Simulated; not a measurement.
# NiPt (P4/mmm): notebook

Runs on NiPt. Level: PBE. Tasks: single point.

Everything below comes from runs of the program. Logs are shortened: lines on timing, memory, paths and dates and some standing lists are left out, and cuts for length are marked.

## 1. The crystal as given

It takes space group P4/mmm (No. 123, tetragonal). The conventional cell has a = 2.710 Å, b = 2.710 Å, c = 3.578 Å, α = 90.00°, β = 90.00°, γ = 90.00°. Pt (site symmetry 4/mmm) is surrounded by 8 Ni at 2.62 Å and 4 Pt at 2.71 Å. Ni (site symmetry 4/mmm) has 8 Pt at 2.62 Å and 4 Ni at 2.71 Å as nearest neighbours.

The cell comes from a database or a generator and needn't be the stable form of this composition.

## 2. Single point, PBE, collinear spin, ferromagnetic start, 12.35 Å³/atom (volume scaled by 0.94)

File input.yaml:

```yaml
crystal:
  lattice:
    - [2.6546193778, 0.0, 0.0]
    - [0.0, 2.6546193778, 0.0]
    - [0.0, 0.0, 3.5052725645]
  atoms:
    - { symbol: Pt, position: [0.0, 0.0, 0.0] }
    - { symbol: Ni, position: [0.5, 0.5, 0.5], spin: 1.0 }
kpoints:
  mp_grid: { grid: [10, 10, 8] }
scf:
  occupations: { method: fermi_dirac, width: 0.05 }
hamiltonian:
  xc: pbe
  pseudopotentials: { kind: all_electron, lapw: { basis_error: 0.0005 } }
magnetization:
  spin_polarized: true
output:
  forces: true
  stress: true
  eigenvalues: true
```

Potentials or basis: all-electron LAPW, scalar-relativistic.

On the command line:

```bash
$ dft run input.yaml --threads 2 --pin off --max-ram 6144MiB --backend cpu --events-out ev --progress --plain --runs-dir out
```

Output:

```text
Warning: RAYON_NUM_THREADS=2 ignored (pool sized by the plan → 2); use --threads N
LAPW: plane waves up to 9.292 Å⁻¹, error target 5.0e-4 eV per atom; small_component_spin mean_spin; Ni in spheres of 1.253 Å, 18 of its electrons in bands, Dirac shells []; Pt in spheres of 1.315 Å, 42 of its electrons in bands, Dirac shells [] (how accurate: hamiltonian.pseudopotentials.lapw.basis_error, Limitations)
Engine: dft, x86_64-unknown-linux-gnu
Pseudopotentials: kind: all_electron
Pseudopotential: Pt, LAPW, valence charge 42, lapw/all_electron/scalar/gaussian/Pt, Koelling and Harmon's equation, gaussian nucleus
Pseudopotential: Ni, LAPW, valence charge 18, lapw/all_electron/scalar/gaussian/Ni, Koelling and Harmon's equation, gaussian nucleus
Functional definition: PBE
  parameter kappa = 0.804
  parameter beta = 0.06672455060314922
  exchange = pbe_x(kappa = kappa, mu = beta*pi^2/3)
  correlation = pbe_c(beta = beta)
Crystal: 2 atoms, lattice volume = 24.702 Å³
Basis set: ecut = 328.97765163674563 eV, 351 PW (Γ), exchange–correlation at level 2
Bands: 37, of which v1, the nominal top of the filled ones, is band 30 counted from 1 (29 counted from 0)
Symmetry: 16 space group operations
Space group: P4/mmm (ITA 123), of the structure as read, at distance tolerance 2.9e-5 Å
Magnetic group: BNS 123.339 (UNI 999), of the structure as read, at distance tolerance 2.9e-5 Å
k-points: 105 of 800
Non-local potential: Pt, projectors of the file, none
Non-local potential: Ni, projectors of the file, none
Initial density: superposition of atomic densities (chi_scale 0.1, normalization cell)
Starting moments: Σ|m| = 1 μB on 1 of 2 sites
Initial wavefunctions: plane waves of lowest kinetic energy (no species holds an atomic orbital)
Functional: x = pbe(κ = 0.804, μ = 0.2195149727645171), c = pbe(β = 0.06672455060314922)
iter 1 solved again at ethr=6.14e-3 eV; its pass at ethr=1.00e-1 eV (dr2=3.69e0 eV) is discarded
SCF iter   1: F=—  HF=-542341.185768 eV  |F-HF|=—  |Δ(HF+E_count)|=         —  Δρ=6.55e-2 (↑3.29e-2 ↓6.55e-2)  dr2=3.69e0  dr2_m=1.45e-1  M=0.348 μB ∫|m|=0.359 μB  β_m=0.30  ethr=6.14e-3  ⟨swp⟩=2.0  Hψ=49604  notcnv=0
Mixer restart at iter 1: flushing history
preconditioner: auto → Kerker (q_TF=auto, 3.163 Å⁻¹)  [metal: Δε(μ)=0.007 eV  Ē_g=12.923 eV  σ=0.050 eV  W_gap=0.03  n_scr=14 (ndim 8)  ℏωp=33.4 eV  f_vac=0.000  D(μ)=3.37/eV (n_scr^D=48)]
spin=Collinear: Kerker preconditioning applied to the charge; magnetization (m = ρ↑ − ρ↓) channel mixes plain (no charge-response kernel on spin).
[... 13 lines left out ...]
SCF iter  12: F=—  HF=-542340.240018 eV  |F-HF|=—  |Δ(HF+E_count)|=   1.04e-8  Δρ=1.15e-5 (↑9.69e-6 ↓1.15e-5)  dr2=8.57e-8  dr2_m=5.35e-9  M=1.020 μB ∫|m|=1.094 μB  β_m=0.69  ethr=5.75e-10  ⟨swp⟩=2.9  Hψ=22803  notcnv=0
SCF iter  13: F=—  HF=-542340.240018 eV  |F-HF|=—  |Δ(HF+E_count)|=   1.05e-7  Δρ=9.93e-6 (↑7.80e-6 ↓9.93e-6)  dr2=1.40e-7  dr2_m=5.46e-10  M=1.021 μB ∫|m|=1.095 μB  β_m=0.79  ethr=1.43e-10  ⟨swp⟩=2.5  Hψ=22883  notcnv=0
SCF iter  14: F=—  HF=-542340.240018 eV  |F-HF|=—  |Δ(HF+E_count)|=  5.82e-10  Δρ=5.93e-6 (↑5.93e-6 ↓3.83e-6)  dr2=3.99e-8  dr2_m=9.91e-10  M=1.021 μB ∫|m|=1.095 μB  β_m=0.90  ethr=1.43e-10  ⟨swp⟩=2.0  Hψ=22321  notcnv=0
SCF iter  15: F=-542340.240018 eV  HF=-542340.240018 eV  |F-HF|=7.45e-9  |Δ(HF+E_count)|=   2.21e-9  Δρ=2.48e-6 (↑1.97e-6 ↓2.48e-6)  dr2=9.16e-9  dr2_m=9.19e-11  M=1.021 μB ∫|m|=1.095 μB  ethr=6.65e-11  ⟨swp⟩=2.0  Hψ=22321  notcnv=0
SCF 1 converged in 15 iterations: F = -542340.240018 eV  dr2 = 9.16e-9
SCF converged after 15 iterations
Magnetization: 1.0208 μB (30.5104 up, 29.4896 down)
Absolute magnetization: 1.0950 μB (∫|ρ↑−ρ↓|)
Spin contamination: 0.0087 ħ² per cell (⟨S²⟩ above its minimum at these occupations)
Per-site moments (μB) at R_I (Å): [(0.3529952728290269, 1.3153642422670049), (0.6942741677632256, 1.2527548674709734)]
Free energy (F): -542340.240018 eV
Harris-Foulkes:  -542340.240018 eV  (|F-HF|=7.45e-9)
Internal energy: -542340.215950 eV  (E = F + TS)
E sigma→0 (E₀):  -542340.227984 eV
Entropy (-TS):   -0.024068 eV (-12.034 meV/atom)
Fermi energy:    25.992538 eV
--- Per-component energies (eV) ---
  E_band       = -3580.669781
  E_kinetic    = 610945.269271
  E_xc         = -11426.800286
  E_electrostatic = -1141858.684935  (all electrons and nuclei)
  E_smearing   = -0.024068  (= −TS)
  E_closure    = 0.000000  (closes the sum)
  E_atoms      = -542326.973735  (free atoms, spherical and without spin; not in F)
  Σ components = -542340.240018   (vs F -542340.240018, Δ=0.00e0)
  Basis errors (estimates in eV, not in F): energy 1.4e-4 per atom: plane waves 1.0e-4 (5.1e-5 summed), levels above the bands 2.9e-114, relativity 1.5e-8, radial functions 4.0e-5, core shells 5.3e-7; eigenvalues (radial functions only) 6.0e-7; not estimated: angular momenta, meshes, grids; target (lapw.basis_error) 5.0e-4; muffin-tin radii Ni 1.253 Å, Pt 1.315 Å
--- Forces (eV/Å), atoms counted from 1 ---
  atom   1  Pt     0.00000000     0.00000000     0.00000000
  atom   2  Ni     0.00000000     0.00000000     0.00000000
  max |Σ_I F_I| component: 1.97e-31 eV/Å
--- Stress (GPa, compression-positive) ---
       22.795252       0.000000       0.000000
        0.000000      22.795252       0.000000
        0.000000       0.000000      21.443350
  P = ⅓ Tr σ = 22.3446 GPa (223.446 kbar)
--- Band table (eV; the first three rows and the last of 210) ---
  k-point 0 ↑: bands = ["-277.4756", "-277.4417", "-277.4417", "-277.4210", "-277.4162", "-77.6221", "-72.7865", "-41.2167", "-41.2032", "-41.2032", "-41.1760", "-41.1667", "-41.1667", "-41.1642", "-38.0781", "-37.9559", "-37.9559", "-26.9907", "-26.8743", "-26.8743", "15.7178", "19.3296", "19.3851", "22.6346", "22.6346", "23.6046", "24.2110", "24.8421", "25.8215", "25.9588", "25.9588", "29.0170", "37.5712", "38.0033", "38.0033", "44.0539", "45.7391"]
  k-point 1 ↑: bands = ["-277.4756", "-277.4417", "-277.4417", "-277.4210", "-277.4162", "-77.6220", "-72.7865", "-41.2167", "-41.2032", "-41.2032", "-41.1760", "-41.1667", "-41.1667", "-41.1642", "-38.0781", "-37.9558", "-37.9558", "-26.9937", "-26.8744", "-26.8744", "15.9373", "19.3881", "19.4819", "22.7123", "22.7123", "23.5087", "24.2602", "24.7528", "25.7452", "25.7452", "25.7635", "28.0361", "38.4760", "38.4760", "38.7684", "43.4045", "46.4323"]
  k-point 2 ↑: bands = ["-277.4756", "-277.4417", "-277.4417", "-277.4210", "-277.4162", "-77.6220", "-72.7865", "-41.2167", "-41.2032", "-41.2032", "-41.1761", "-41.1667", "-41.1667", "-41.1643", "-38.0780", "-37.9557", "-37.9557", "-27.0010", "-26.8745", "-26.8745", "16.5465", "19.5406", "19.7306", "22.9451", "22.9451", "23.2670", "24.3980", "24.5104", "25.2080", "25.2080", "25.6044", "26.1101", "39.7682", "39.7682", "41.1166", "42.6314", "46.2078"]
  k-point 104 ↓: bands = ["-277.4425", "-277.4064", "-277.4064", "-277.3936", "-277.3878", "-76.7456", "-72.5311", "-41.1595", "-41.1595", "-41.1583", "-41.1268", "-41.1205", "-41.1205", "-41.1176", "-37.1927", "-37.1801", "-37.1801", "-26.9788", "-26.9788", "-26.6642", "19.4721", "20.8193", "20.8193", "22.9900", "23.5949", "23.5949", "24.7437", "24.9754", "25.9468", "27.1951", "33.6809", "33.7256", "33.7256", "35.0698", "35.6151", "35.6151", "35.9616"]
```

Run time: 66 s. Hardware: 2 threads of Intel Xeon Platinum 8259CL at 2.50GHz (Skylake/Cascade Lake), shared host; peak memory 0.94 GiB.

What came out:

```yaml
Free_energy: -542340.2400 eV
Pressure: 22.3 GPa
Band_gap_on_the_k_mesh: none (metal or under the smearing width)
Net_moment: 1.02 μB per cell
Absolute_moment: 1.09 μB per cell
Site_moments: Pt +0.35; Ni +0.69 μB
```

## 3. Single point, PBE, collinear spin, ferromagnetic start, 12.61 Å³/atom (volume scaled by 0.96)

input.yaml, as its differences from that of step 2:

```diff
@@ -2,5 +2,5 @@
   lattice:
-    - [2.6546193778, 0.0, 0.0]
-    - [0.0, 2.6546193778, 0.0]
-    - [0.0, 0.0, 3.5052725645]
+    - [2.6733144964, 0.0, 0.0]
+    - [0.0, 2.6733144964, 0.0]
+    - [0.0, 0.0, 3.5299583959]
   atoms:
```

Potentials or basis: all-electron LAPW, scalar-relativistic.

On the command line:

```bash
$ dft run input.yaml --threads 2 --pin off --max-ram 6144MiB --backend cpu --events-out ev --progress --plain --runs-dir out
```

Run time: 62 s. Hardware: 2 threads of Intel Xeon Platinum 8259CL at 2.50GHz (Skylake/Cascade Lake), shared host; peak memory 0.94 GiB.

Results (log left out):

```
Free energy            : -542340.3024 eV
Pressure               : 15.8 GPa
Band gap on the k mesh : none (metal or under the smearing width)
Net moment             : 1.06 μB per cell
Absolute moment        : 1.14 μB per cell
Site moments           : Pt +0.37; Ni +0.73 μB
```

## 4. Single point, PBE, collinear spin, ferromagnetic start, 12.88 Å³/atom (volume scaled by 0.98)

input.yaml, as its differences from that of step 3:

```diff
@@ -2,5 +2,5 @@
   lattice:
-    - [2.6733144964, 0.0, 0.0]
-    - [0.0, 2.6733144964, 0.0]
-    - [0.0, 0.0, 3.5299583959]
+    - [2.6917517307, 0.0, 0.0]
+    - [0.0, 2.6917517307, 0.0]
+    - [0.0, 0.0, 3.5543037059]
   atoms:
```

On the command line:

```bash
$ dft run input.yaml --threads 2 --pin off --max-ram 6144MiB --backend cpu --events-out ev --progress --plain --runs-dir out
```

It took 76 s on 2 threads of Intel Xeon Platinum 8259CL at 2.50GHz (Skylake/Cascade Lake), shared host; peak memory 0.94 GiB.

The run converged. Its results:

* Free energy: -542340.3446 eV
* Pressure: 10.0 GPa
* Band gap on the k mesh: none (metal or under the smearing width)
* Net moment: 1.09 μB per cell
* Absolute moment: 1.18 μB per cell
* Site moments: Pt +0.37; Ni +0.75 μB

## 5. Single point, PBE, collinear spin, ferromagnetic start, 13.14 Å³/atom

input.yaml, as its differences from that of step 4:

```diff
@@ -2,5 +2,5 @@
   lattice:
-    - [2.6917517307, 0.0, 0.0]
-    - [0.0, 2.6917517307, 0.0]
-    - [0.0, 0.0, 3.5543037059]
+    - [2.7099397941, 0.0, 0.0]
+    - [0.0, 2.7099397941, 0.0]
+    - [0.0, 0.0, 3.57832]
   atoms:
```

On the command line:

```bash
$ dft run input.yaml --threads 2 --pin off --max-ram 6144MiB --backend cpu --events-out ev --progress --plain --runs-dir out
```

Run time: 74 s. Hardware: 2 threads of Intel Xeon Platinum 8259CL at 2.50GHz (Skylake/Cascade Lake), shared host; peak memory 0.94 GiB.

The run converged. Its results:

- Free energy: -542340.3688 eV
- Pressure: 4.8 GPa
- Band gap on the k mesh: none (metal or under the smearing width)
- Net moment: 1.11 μB per cell
- Absolute moment: 1.20 μB per cell
- Site moments: Pt +0.37; Ni +0.77 μB

## 6. Single point, PBE, collinear spin, ferromagnetic start, 13.40 Å³/atom (volume scaled by 1.02)

input.yaml, as its differences from that of step 5:

```diff
@@ -2,5 +2,5 @@
   lattice:
-    - [2.7099397941, 0.0, 0.0]
-    - [0.0, 2.7099397941, 0.0]
-    - [0.0, 0.0, 3.57832]
+    - [2.7278869383, 0.0, 0.0]
+    - [0.0, 2.7278869383, 0.0]
+    - [0.0, 0.0, 3.6020181741]
   atoms:
```

Potentials or basis: all-electron LAPW, scalar-relativistic.

On the command line:

```bash
$ dft run input.yaml --threads 2 --pin off --max-ram 6144MiB --backend cpu --events-out ev --progress --plain --runs-dir out
```

Run time: 62 s. Hardware: 2 threads of Intel Xeon Platinum 8259CL at 2.50GHz (Skylake/Cascade Lake), shared host; peak memory 0.93 GiB.

Results (log left out):

- Free energy: -542340.3770 eV
- Pressure: 0.2 GPa
- Band gap on the k mesh: none (metal or under the smearing width)
- Net moment: 1.13 μB per cell
- Absolute moment: 1.22 μB per cell
- Site moments: Pt +0.38; Ni +0.78 μB

## 7. Single point, PBE, collinear spin, ferromagnetic start, 13.66 Å³/atom (volume scaled by 1.04)

input.yaml, as its differences from that of step 6:

```diff
@@ -2,5 +2,5 @@
   lattice:
-    - [2.7278869383, 0.0, 0.0]
-    - [0.0, 2.7278869383, 0.0]
-    - [0.0, 0.0, 3.6020181741]
+    - [2.7456009862, 0.0, 0.0]
+    - [0.0, 2.7456009862, 0.0]
+    - [0.0, 0.0, 3.6254085579]
   atoms:
```

On the command line:

```bash
$ dft run input.yaml --threads 2 --pin off --max-ram 6144MiB --backend cpu --events-out ev --progress --plain --runs-dir out
```

It took 63 s on 2 threads of Intel Xeon Platinum 8259CL at 2.50GHz (Skylake/Cascade Lake), shared host; peak memory 0.94 GiB.

The run converged. Its results:

```
Free energy            : -542340.3709 eV
Pressure               : -3.8 GPa
Band gap on the k mesh : none (metal or under the smearing width)
Net moment             : 1.14 μB per cell
Absolute moment        : 1.24 μB per cell
Site moments           : Pt +0.38; Ni +0.80 μB
```

## 8. Single point, PBE, collinear spin, ferromagnetic start, 13.93 Å³/atom (volume scaled by 1.06)

input.yaml, as its differences from that of step 7:

```diff
@@ -2,5 +2,5 @@
   lattice:
-    - [2.7456009862, 0.0, 0.0]
-    - [0.0, 2.7456009862, 0.0]
-    - [0.0, 0.0, 3.6254085579]
+    - [2.7630893621, 0.0, 0.0]
+    - [0.0, 2.7630893621, 0.0]
+    - [0.0, 0.0, 3.6485009547]
   atoms:
```

On the command line:

```bash
$ dft run input.yaml --threads 2 --pin off --max-ram 6144MiB --backend cpu --events-out ev --progress --plain --runs-dir out
```

It took 61 s on 2 threads of Intel Xeon Platinum 8259CL at 2.50GHz (Skylake/Cascade Lake), shared host; peak memory 0.89 GiB.

The run converged. Its results:

- Free energy: -542340.3523 eV
- Pressure: -7.4 GPa
- Band gap on the k mesh: none (metal or under the smearing width)
- Net moment: 1.16 μB per cell
- Absolute moment: 1.26 μB per cell
- Site moments: Pt +0.38; Ni +0.81 μB
